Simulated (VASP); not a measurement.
Runs of VASP 6.6.1 on Re2C. The structure is hexagonal, space group P6_3/mmc (No. 194). Conventional cell: a = 2.856 Å, b = 2.856 Å, c = 9.863 Å, α = 90.00°, β = 90.00°, γ = 120.00°. Re (site symmetry 3m) is surrounded by 3 C at 2.16 Å. C (site symmetry -6m2) has 6 Re at 2.16 Å as nearest neighbours. The cell is a database's computed one.

```csv
task,level,spin,cell,k mesh,cutoff (eV),mesh quality,pressure (GPa),largest force (eV/Å)
band structure,PW91,off,as given,11 × 11 × 3,520,not flagged,(b),0.13
band structure,RPBE,off,as given,11 × 11 × 3,520,not flagged,(c),0.15
relaxation of cell and atoms,revPBE,off,relaxed,11 × 11 × 3,600,not flagged,0.1,-
band structure,revPBE,off,as given,11 × 11 × 3,520,not flagged,6.3,0.14
band structure,LAK,off,as given,11 × 11 × 3,520,not flagged,(a),0.21
```

Alike in all rows: potentials or basis VASP PAW PBE potentials, release 64 (Re, C); smearing fermi-dirac 0.05 eV.

Problem. Fill in the values left out.

Solution. (a) 4.3; (b) 6.8; (c) 7.5.

Caveats: the PAW data sets were made with another functional, which shifts forces and pressure a little.

Runs at the PBE level aren't shown here.

Timing: 5 timed runs behind this (inputs of 6 atoms) needed 4.4 to 18 min of wall time each (median 4.7 min), on one MPI rank of AMD EPYC 9R14 (Zen 4) or Intel Xeon Platinum 8259CL (Skylake/Cascade Lake). Of these: revPBE cell relaxation, 4.4 min; LAK band structure, 18 min. Each time covers all that its run computed. The hosts were shared with other jobs.
